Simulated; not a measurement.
The system is ScAs.

```xyz
2
Lattice="0.0000 2.7320 2.7320 2.7320 0.0000 2.7320 2.7320 2.7320 0.0000" Properties=species:S:1:pos:R:3 pbc="T T T"
As    2.7320    2.7320    2.7320
Sc    0.0000    0.0000    0.0000
```

```yaml
Program: an electronic-structure code
Task: relaxation of cell and atoms
Functional: RPBE
Dispersion: D4
Potentials_or_basis: all-electron LAPW, scalar-relativistic
Basis_error_allowed: 0.001 eV/atom
k_mesh: 8 × 8 × 8
Occupations: fermi-dirac, width 0.05 eV
Spin: no spin polarisation
```

At the start: volume 20.39 Å³/atom.

**Question.** How do energy, volume and symmetry change on relaxing?

**Answer.** Over 5 steps the energy falls by 5.0 meV/atom and the volume is 19.79 Å³/atom (-2.9 %); space group Fm-3m (No. 225, to 0.05 Å).

Step by step:
| step | energy change (eV) | largest force (eV/Å) | volume (Å³) |
| --- | --- | --- | --- |
| 1 | 0.0000 | 0.0000 | 40.78 |
| 2 | -0.0049 | 0.0000 | 38.77 |
| 3 | -0.0099 | 0.0000 | 39.62 |
| 4 | -0.0099 | 0.0000 | 39.58 |
| 5 | -0.0099 | 0.0000 | 39.58 |

Final structure:
```xyz
2
Lattice="0.0000 2.7050 2.7050 2.7050 0.0000 2.7050 2.7050 2.7050 0.0000" Properties=species:S:1:pos:R:3 pbc="T T T"
As    2.7050    2.7050    2.7050
Sc    0.0000    0.0000    0.0000
```

Run time: the RPBE+D4 cell relaxation behind this (2 atoms in its input) took 17 s (wall time) on one thread of Intel Xeon Platinum 8375C (Ice Lake), with a peak memory of 0.34 GiB. The command was `dft run input.yaml --threads 1 --pin off --max-ram 3072MiB --backend cpu --events-out ev --progress --plain --runs-dir out`. The host was shared with other jobs. The program was a development build.
